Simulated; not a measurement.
## Strain response of TiSi₂

Theory: DFT PBE, scalar-relativistic, plane waves, PAW. Run with 420 eV cutoff, 10×4×10 k-mesh, Gaussian smearing of 0.10 eV, no spin polarisation.

The relaxed crystal:

```xyz
12
Lattice="3.5476 0.0000 0.0000 0.0000 13.5607 0.0000 0.0000 0.0000 3.5792" Properties=species:S:1:pos:R:3 pbc="T T T"
Ti    1.7738    8.1795    2.6844
Ti    0.0000   12.1615    0.8948
Ti    0.0000    1.3992    2.6844
Ti    1.7738    5.3811    0.8948
Si    1.7738   12.7586    2.6844
Si    0.0000    7.5824    0.8948
Si    0.0000   10.1728    2.6844
Si    1.7738   10.1682    0.8948
Si    0.0000    5.9783    2.6844
Si    1.7738    0.8021    0.8948
Si    1.7738    3.3925    2.6844
Si    0.0000    3.3878    0.8948
```

Deformation: biaxial strain in the a-b plane, with the length and tilt of c and the atoms relaxed, all within the symmetry that the strain leaves. Energies are extrapolated to zero smearing. Stress is positive in compression, on the Cartesian axes of the cell above.

Strains computed: -2.0, +2.0 %.

(1) At which strain does the energy stand 8.6 meV/atom over the relaxed crystal with σxx = -5.14, σyy = -4.17, σzz = 0.01 GPa?

Answers

(1) +2.0 %.

This form isn't the usual stable structure of the compound.

Cost: 3 runs of about 14 core-minutes in all, on Intel Xeon Platinum 8375C (Ice Lake) (shared hosts).